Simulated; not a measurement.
**Does relaxation matter for the field gradients of In2O3 with yttrium replacing In?**

Start: a supercell of In2O3 (corundum type, R-3c) built from an entry of the Crystallography Open Database (COD), with all atoms left at the host's positions.

Space group R3:H (No. 146); a = 10.9740, c = 14.5100 Å, γ = 120.00°.

| site | Wyckoff | site symmetry | x | y | z |
| --- | --- | --- | --- | --- | --- |
| Y | 3a | 3. | 0.0000 | 0.0000 | 0.3573 |
| In2 | 9b | 1 | 0.1667 | 0.8333 | 0.6906 |
| In5 | 3a | 3. | 0.0000 | 0.0000 | 0.1427 |
| In6 | 9b | 1 | 0.1667 | 0.8333 | 0.4760 |
| In9 | 3a | 3. | 0.0000 | 0.0000 | 0.6427 |
| In10 | 9b | 1 | 0.8333 | 0.1667 | 0.3094 |
| In13 | 3a | 3. | 0.0000 | 0.0000 | 0.8573 |
| In14 | 9b | 1 | 0.8333 | 0.1667 | 0.5240 |
| O17 | 9b | 1 | 0.8157 | 0.9823 | 0.5833 |
| O18 | 9b | 1 | 0.3157 | 0.4823 | 0.5833 |
| O19 | 9b | 1 | 0.1490 | 0.1490 | 0.2500 |
| O20 | 9b | 1 | 0.3157 | 0.9823 | 0.5833 |
| O29 | 9b | 1 | 0.1843 | 0.0177 | 0.4167 |
| O30 | 9b | 1 | 0.6843 | 0.5177 | 0.4167 |
| O31 | 9b | 1 | 0.8510 | 0.8510 | 0.7500 |
| O32 | 9b | 1 | 0.6843 | 0.0177 | 0.4167 |

One atom of each set is listed; the run and its k-mesh use a cell of 40 atoms with edges of 7.97, 7.97, 7.97 Å.

Level of theory: DFT, PBE, plane waves and PAW, scalar-relativistic, 420 eV cutoff, Γ-centred 3×3×3 k-points, Fermi–Dirac smearing 0.01 eV.

The largest force at the start is 1.2 eV/Å. Relaxing the ions at fixed cell moves them by 0.074 Å at most (atom 37, O) and 0.029 Å rms.

| site | moved (Å) | first shell before | first shell after | V_zz before (10²¹ V/m²) | η before |
| --- | --- | --- | --- | --- | --- |
| Y | 0.053 | 6 O at 2.12–2.26 Å | 6 O at 2.17–2.31 Å | 5.78 | 0.00 |
| In5 | 0.021 | 6 O at 2.12–2.26 Å | 6 O at 2.11–2.26 Å | 4.58 | 0.00 |
| In6 | 0.022 | 6 O at 2.12–2.26 Å | 6 O at 2.11–2.26 Å | 4.97 | 0.08 |
| In9 | 0.001 | 6 O at 2.12–2.26 Å | 6 O at 2.12–2.25 Å | 4.79 | 0.00 |
| In10 | 0.024 | 6 O at 2.12–2.26 Å | 6 O at 2.11–2.26 Å | 4.73 | 0.01 |
| In14 | 0.010 | 6 O at 2.12–2.26 Å | 6 O at 2.11–2.27 Å | 4.88 | 0.13 |
| O19 | 0.030 | 3 In at 2.12–2.26 Å, 1 Y at 2.26 Å | 3 In at 2.11–2.26 Å, 1 Y at 2.31 Å | -5.99 | 0.57 |
| O20 | 0.017 | 4 In at 2.12–2.26 Å | 4 In at 2.11–2.25 Å | -4.56 | 0.49 |
| O29 | 0.074 | 3 In at 2.12–2.26 Å, 1 Y at 2.12 Å | 3 In at 2.11–2.26 Å, 1 Y at 2.17 Å | 4.87 | 0.87 |
| O32 | 0.028 | 4 In at 2.12–2.26 Å | 4 In at 2.12–2.27 Å | -4.61 | 0.56 |

Task: What are V_zz and η after the relaxation?

Result: 

```csv
site,V_zz after,η after,change of V_zz
Y,6.09,0.00,+0.31
In5,5.10,0.00,+0.52
In6,4.74,0.18,-0.23
In9,4.12,0.00,-0.67
In10,4.79,0.29,+0.06
In14,4.84,0.53,-0.04
O19,-5.75,0.60,+0.24
O20,-4.31,0.47,+0.25
O29,4.75,0.97,-0.12
O32,-4.55,0.55,+0.06
```

The largest change of V_zz is on In9, from 4.79 to 4.12. The whole tensor moves most on In14, by 1.73 along its most changed direction. In per cent, |V_zz| changes by +5 on Y, -14 to +12 on In, -6 to -1 on O (all sites that start above 0.5). Where |V_zz| stays above 0.1, η moves most on In14, from 0.13 to 0.53. The table leaves out 6 of the 16 sites, with |V_zz| up to 5.19; their tensors move by 0.47 at most along any direction. The statements above cover all sites. The host's own positions weren't relaxed first, so part of the change far from the defect can be the host's relaxation.

The defect repeats with the cell of 40 atoms, so it feels its images: sites between two images don't show the values beside a lone defect, and zeros or small values of η there can come from the images' arrangement. In and O carry a gradient in the pure host already, so the values there aren't the defect's effect alone. Without spin–orbit coupling (the program notes it for In and Y) the gradients can shift by some per cent, and by up to a factor of two, as the program warns. The cell keeps the host's lattice, where the PBE pressure is 10 GPa.
Before: The neighbours have not yet relaxed around the defect (largest force 1.2 eV/Å), so a real crystal will differ.
After: The relaxation keeps the site symmetry 3 of the start, so the impurity can move only along its axis; a start off the site could end lower.

Of two timed runs behind this (inputs of 40 atoms), the shorter took 2.2 min of wall time and the longer 6 min, on one thread of Arm Neoverse V2. Launch command: `dft run input.yaml --threads 1 --pin off --max-ram 3072MiB --backend cpu --events-out ev --progress --plain --runs-dir out`. The machines were shared with other jobs. The program was a development build.
